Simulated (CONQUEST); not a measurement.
TiSe2:

```
Se Ti
1.0
     3.53600    0.00000    0.00000
     0.00000    6.00400    0.00000
     0.00000    0.00000    6.12453
Se Ti
4 2
Direct
  0.00000 0.74480 0.33333
  0.50000 0.74480 0.83333
  0.00000 0.25520 0.66667
  0.50000 0.25520 0.16667
  0.00000 0.00000 0.00000
  0.50000 0.00000 0.50000
```

Base run:

* Program: CONQUEST 1.3
* Functional: PBE
* Potentials or basis: PseudoDojo NC PBE, SZP, grid cutoff 150 Ha
* k mesh: 6 × 4 × 4
* Occupations: fermi-dirac, width 0.05 eV
* Spin: no spin polarisation

Its results: band gap on the k mesh none (metal or under the smearing width); pressure 2.8 GPa; largest force 0.374 eV/Å.

Problem. The run is repeated on the same cell with these changes: potentials or basis from PseudoDojo NC PBE, SZP, grid cutoff 150 Ha to PseudoDojo NC PBE, DZ, grid cutoff 150 Ha. What comes out?

Solution. Band gap on the k mesh none (metal or under the smearing width); pressure 1.5 GPa; largest force 0.549 eV/Å.

Caveats: the atomic basis is small; this functional lacks dispersion, which binds the layers, so the pressure and a relaxed spacing across them are unreliable; the basis of atomic orbitals isn't converged, which shifts pressures, moduli and gaps.

Cost: of two timed runs behind this (PBE single point), the shorter took 47 s of wall time and the longer 49 s, on one thread of Intel Xeon 6975P-C (Granite Rapids). Launch command: `Conquest`. The hosts were shared with other jobs.
